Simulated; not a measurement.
**HfS2 under changes of volume**

One of the cells (23.157 Å³/atom); the others are scaled copies at fixed shape and fractional positions:

```
CELL_PARAMETERS angstrom
3.63966 0.00000 0.00000
-1.81983 3.15204 0.00000
0.00000 0.00000 6.05556
ATOMIC_POSITIONS crystal
Hf 0.00000 0.00000 0.00000
S 0.33333 0.66667 0.23605
S 0.66667 0.33333 0.76395
```

The cell is a database's computed one.

```yaml
Program: an electronic-structure code
Functional: PBE
Potentials_or_basis: built-in PAW
Cutoff: "420 eV (not typed: the program's choice for these potentials)"
k_mesh: 8 × 8 × 5
Occupations: fermi-dirac, width 0.05 eV
Spin: spin-orbit coupling, no magnetisation
```

```csv
volume (Å³/atom),energy over the lowest point (meV/atom),pressure (GPa),gap on the mesh (eV),largest force (eV/Å)
21.768,45.25,8.5,1.06,1.027
22.231,24.27,6.0,1.10,0.732
22.694,?,?,?,?
23.157,2.26,1.7,1.17,0.203
23.620,0.00,-0.1,1.20,0.035
24.084,2.85,-1.8,1.23,0.256
24.547,10.33,-3.3,1.25,0.461
```

Question: What does the run at 22.694 Å³/atom give?

Answer: Energy over the lowest point 10.15 meV/atom; pressure 3.8 GPa; gap on the mesh 1.14 eV; largest force 0.458 eV/Å.

Worked out: A Birch-Murnaghan fit of order 3 (a polynomial in V^(-2/3)) to the other rows has its minimum at 23.59 Å³/atom with B0 = V·E''(V) = 91 GPa and B' = 4.0 at fixed shape and positions, which overstates the stiffness. It gives 10.16 meV/atom at 22.694 Å³/atom, against the run's 10.15, and -dE/dV = 3.8 GPa, against 3.8. A straight line through the other rows of the gap, of slope 1.6 eV per unit of ln V, gives 1.13 eV, against the run's 1.14.

Energies are extrapolated to zero smearing.

Caveats: odd divisions of the mesh miss points on the zone boundary, where band edges often lie, so the gap on the mesh can be too wide; this functional lacks dispersion, which binds the layers, so the pressure and a relaxed spacing across them are unreliable; forces of over 1 eV/Å show positions far from the minimum, so gaps and moduli don't describe the material at rest (some runs).

A mesh can miss the band edges.

Timing: 7 timed runs behind this (PBE single point with spin-orbit coupling; inputs of 3 atoms) took 7.6 to 12 s of wall time each (median 8 s), on 2 threads of Intel Xeon Platinum 8488C (Sapphire Rapids). Launch command: `dft run input.yaml --threads 2 --pin off --max-ram 5120MiB --backend cpu --events-out ev --progress --plain --runs-dir out`. The hosts were shared, so the times are rough. The program was a development build.
